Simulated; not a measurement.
ZrO2 (I4_1/amd) from a database of computed structures, relaxed with r2SCAN. It is tetragonal, I4_1/amd (No. 141); a = 4.014 Å, c = 10.695 Å in the conventional setting, 14.36 Å³ an atom. Zr has 6 O at 2.07–2.15 Å; O has 3 Zr at 2.07–2.15 Å.

The axes x, y and z are those of this cell:
```
Zr O
1.0
    -2.00694    2.00694    5.34754
     2.00694   -2.00694    5.34754
     2.00694    2.00694   -5.34754
Zr O
2 4
Cartesian
  0.0000 0.0000 0.0000
  0.0000 2.0069 2.6738
  0.0000 0.0000 8.5414
  0.0000 0.0000 2.1537
  0.0000 2.0069 4.8275
  0.0000 2.0069 0.5201
```

Unstrained: With PBE the valence top lies at M and the conduction bottom at Γ, 3.943 eV higher; the smallest vertical gap, at Γ–M (0.30 of the way from Γ), is 4.153 eV. The r2SCAN gap is indirect, 4.492 eV (M to Γ), below the direct gap of 4.705 eV at Γ–M (0.30 of the way from Γ). The HSE06 gap is indirect, 5.548 eV (M to Γ), below the direct gap of 5.778 eV at Γ–M (0.33 of the way from Γ). Meshes: PBE 10×10×10, r2SCAN 10×10×10, HSE06 6×6×6. Strains are changes of length per length. After each strain the atoms were relaxed again with r2SCAN within the symmetry that the strain leaves, so tilts or polar shifts that break it weren't tested; points keep the names that they have in the unstrained zone. Calculated for a static, non-magnetic cell.

Question: Apply isotropic +1.85 % on every length. How far does the gap move, against the unstrained cell?

Answer: PBE: the gap goes from 3.943 to 3.774 eV (-0.169 eV). r2SCAN: the gap goes from 4.492 to 4.307 eV (-0.185 eV). HSE06: the gap goes from 5.548 to 5.352 eV (-0.196 eV). The r2SCAN energy rises by 24.4 meV an atom.

Question: Apply uniaxial -1.54 % along y, other directions held. How far does the gap move, against the unstrained cell?

Answer: PBE: the gap goes from 3.943 to 4.012 eV (+0.069 eV). r2SCAN: the gap goes from 4.492 to 4.566 eV (+0.074 eV). HSE06: the gap goes from 5.548 to 5.626 eV (+0.078 eV). The r2SCAN energy rises by 3.7 meV an atom.

Question: Apply epitaxial -5.86 % in the xy plane, free normal strain +8.39 %. How far does the gap move, against the unstrained cell?

Answer: PBE: the gap goes from 3.943 to 4.555 eV (+0.612 eV); the edges go from M → Γ to Γ–X (0.53) → Γ. r2SCAN: the gap goes from 4.492 to 5.135 eV (+0.643 eV); the edges go from M → Γ to Γ–X (0.53) → Γ. HSE06: the gap goes from 5.548 to 6.212 eV (+0.664 eV); the edges go from M → Γ to Γ–X (0.53) → Γ. The r2SCAN energy rises by 82.5 meV an atom.

Where an edge lies off the special points, it is a point of the mesh or the k point where a search put PBE's edge or least direct gap, reused for the other functionals, whose own edges may lie a little apart.

Wall-clock times with 6 atoms in the input: PBE single point (4 runs), 4.5 to 8.2 s each; r2SCAN single point (4 runs), 11 to 19 s each; HSE06 single point (4 runs), 3.6 to 4 min each. They ran on 4 threads of Arm Neoverse V1. Launch command: `dft run input.yaml --threads 4 --pin off --max-ram 4608MiB --backend cpu --events-out ev --progress --plain --runs-dir out`. This isn't a like-for-like benchmark. The hosts were shared with other jobs. The program was a development build.
